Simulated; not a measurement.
An input for a plane-wave PAW code:

```yaml
crystal:
  lattice:
    - [-2.2375407098, 2.2375407098, 5.0832346826]
    - [2.2375407098, -2.2375407098, 5.0832346826]
    - [2.2375407098, 2.2375407098, -5.0832346826]
  atoms:
    - { symbol: Ge, position: [0.3426059906, 0.8426059906, 0.5] }
    - { symbol: Ge, position: [0.8426059906, 0.3426059906, 0.5] }
    - { symbol: Ge, position: [0.0003978148, 0.0003978148, 0.0] }
    - { symbol: Ir, position: [0.2384678416, 0.2384678416, 0.0] }
    - { symbol: La, position: [0.5789598522, 0.5789598522, 0.0] }
basis:
  ecutwfc: 420
  ecutrho_ratio: 4
kpoints:
  mp_grid: { grid: [10, 10, 10] }
hamiltonian:
  xc: pbe
scf:
  occupations: { method: gaussian, width: 0.05 }
output:
  forces: true
  stress: true
  eigenvalues: true
  populations: true
magnetization:
  noncollinear: true
  spin_orbit: true
relax:
  f_tol: 0.01
  max_steps: 40
  cell: { stress_tol: 0.1, fix: [volume] }
```

Launched as:
```sh
dft run input.yaml --threads 4 --pin off --max-ram 7168MiB --backend cpu --events-out ev --progress --plain --runs-dir out
```

The chain of runs began from a structure of the Materials Project database, expanded in volume; all values here are this work's own. Such entries can be computed or ordered models and not known phases.

**Question.** Before reading the output: what should come out?

**Answer.** Energy lowered by 0.0 meV/atom, pressure 0.0 GPa, gap on the mesh zero (metallic) (PBE+SOC).

Output, machine lines left out:

```
La: projections on atomic orbitals take those of the free atom [Kr 4d10] 4f0 5s2 5p6 5d1 6s2, of charge +0.00 (hamiltonian.pseudopotentials.projection_atoms); the dataset's partial waves leave at most 8.5e-6 of an orbital's norm unspanned inside its sphere
Pseudopotentials: kind: paw_fr
Pseudopotential: Ge, paw_fr, valence charge 14, recommended cutoff 420 eV (normal), Ge.paw#standard-fr
Pseudopotential: Ir, paw_fr, valence charge 17, recommended cutoff 420 eV (normal), Ir.paw#standard-fr
Pseudopotential: La, paw_fr, valence charge 11, recommended cutoff 420 eV (normal), La.paw#standard-fr
Crystal: 5 atoms, lattice volume = 101.799 Å³
Basis set: ecut = 420 eV, 1985 PW (Γ), exchange–correlation on 90×90×90 points (8 copies of the dense FFT grid, shifted against one another)
Bands: 84, of which v1, the nominal top of the filled ones, is band 70 counted from 1 (69 counted from 0)
Symmetry: 8 space group operations + 8 with time reversal
Magnetic group: BNS 107.228 (UNI 888), of the structure as read, at distance tolerance 4.7e-5 Å
k-points: 102 of 1000 (time reversal used)
Projection manifold: j_resolved (fully-relativistic pseudo-atomic orbitals)
Initial density: superposition of atomic densities (chi_scale 0.1, normalization cell, long waves kept (reshape's long-wave potential 0.00 eV rms))
Initial wavefunctions: pseudopotential atomic-orbital guess
Functional: x = pbe(κ = 0.804, μ = 0.21951), c = pbe(β = 0.06672)
```

SCF trace (energy estimate counted from the last row; the run made several SCF loops, for ionic steps, more bands or searches for a lower state, numbered loop.iteration):
```
iteration   ΔE (eV)  density residual (eV)  M (μB)
      1.1    -1.695                 1.45e1  0.00e0
      1.2    -0.378                 1.49e0  0.00e0
      1.3    -0.199                7.63e-1  0.00e0
      1.4    -0.005                2.37e-2  0.00e0
      1.5  -5.5e-04                4.40e-3  0.00e0
      1.6  -2.3e-05                5.75e-4  0.00e0
      1.7   8.0e-05                1.08e-4  0.00e0
      1.8   1.3e-04                1.20e-5  0.00e0
      1.9   2.5e-05                7.99e-7  0.00e0
     1.10   2.5e-05                5.67e-8  0.00e0
     1.11   2.5e-05                2.47e-8  0.00e0
      2.1   9.5e-05                1.71e-5  0.00e0
      2.2   9.7e-05                1.03e-5  0.00e0
        …         …                      …       …
      3.2     0.000                4.29e-9  0.00e0
      3.3     0.000                1.45e-9  0.00e0
      3.4     0.000               3.65e-10  0.00e0
      3.5     0.000               6.77e-11  0.00e0
```

```
SCF converged after 5 iterations
Magnetization: |M| = 0.0000 μB,  M = (+0.0000, +0.0000, +0.0000) μB
Absolute magnetization: 0.0000 μB (∫|m|)
  site 0: m = (+0.0000, +0.0000, +0.0000) μB, |m| = 0.0000 μB  (R = 1.02 Å)
  site 1: m = (+0.0000, +0.0000, +0.0000) μB, |m| = 0.0000 μB  (R = 1.02 Å)
  site 2: m = (+0.0000, +0.0000, +0.0000) μB, |m| = 0.0000 μB  (R = 1.00 Å)
  site 3: m = (+0.0000, +0.0000, +0.0000) μB, |m| = 0.0000 μB  (R = 1.00 Å)
  site 4: m = (+0.0000, +0.0000, +0.0000) μB, |m| = 0.0000 μB  (R = 1.35 Å)
Free energy (F): -31111.418666 eV
E sigma→0 (E₀):  -31111.417719 eV
Entropy (-TS):   -0.001894 eV (-0.379 meV/atom)
Fermi energy:    13.795049 eV
--- Per-component energies (eV) ---
  E_band       = -525.218020
  E_kinetic    = 1149.386797
  E_local      = -9055.570563  (includes V_loc(G=0)·N_el)
  E_nonlocal   = 1415.292779
  E_hartree    = 3919.625178
  E_xc         = -635.345623
  E_vxc        = -643.430791  (∫ρ·V_xc dr)
  E_paw        = -20730.165729  (= ΣΔE_a)
  E_vpaw       = -1230.147804  (= ΣTr[D̂ρ^β])
  E_aug_tail   = 0.001114  (compensation charges beyond the density's cutoff)
  E_ewald      = -7174.640725
  E_smearing   = -0.001894  (= −TS)
--- Forces (eV/Å), atoms counted from 1 ---
  atom   1  Ge     0.00000000     0.00000000     0.00149081
  atom   2  Ge     0.00000000     0.00000000     0.00149081
  atom   3  Ge     0.00000000     0.00000000    -0.00223156
  atom   4  Ir     0.00000000     0.00000000    -0.00015761
  atom   5  La     0.00000000     0.00000000    -0.00059834
--- Stress (GPa, compression-positive) ---
       -0.002947       0.000000       0.000000
        0.000000      -0.002947       0.000000
        0.000000       0.000000       0.013133
  P = ⅓ Tr σ = 0.0024 GPa (0.024 kbar)
--- Relaxed structure (2 steps of the walk, 2 accepted, 1 SCFs on fresh bases) ---
  F+E_penalty+E_count = -31111.41866555 eV   max|allowed force component| = 2.230e-3 eV/Å   (the final SCF, on the basis selected at the relaxed cell)
  cell:  # Å, volume = 101.7987 Å³
    - [-2.23777, 2.23777, 5.08221]
    - [2.23777, -2.23777, 5.08221]
    - [2.23777, 2.23777, -5.08221]
  atoms:
    - { symbol: Ge, position: [0.34252, 0.84252, 0.5] }
    - { symbol: Ge, position: [0.84252, 0.34252, 0.5] }
    - { symbol: Ge, position: [0.00056, 0.00056, 0.00000] }
    - { symbol: Ir, position: [0.23858, 0.23858, 0.00000] }
    - { symbol: La, position: [0.57885, 0.57885, 0.00000] }
--- Löwdin populations: 5 sites ---
  site symbol       q [e]
     0     Ge     14.1130
     1     Ge     14.1130
     2     Ge     14.1771
     3     Ir     16.6264
     4     La     10.7394
```

It ran for 3.5 min on 4 threads of Arm Neoverse V2 (shared host), peak memory 2.1 GiB.
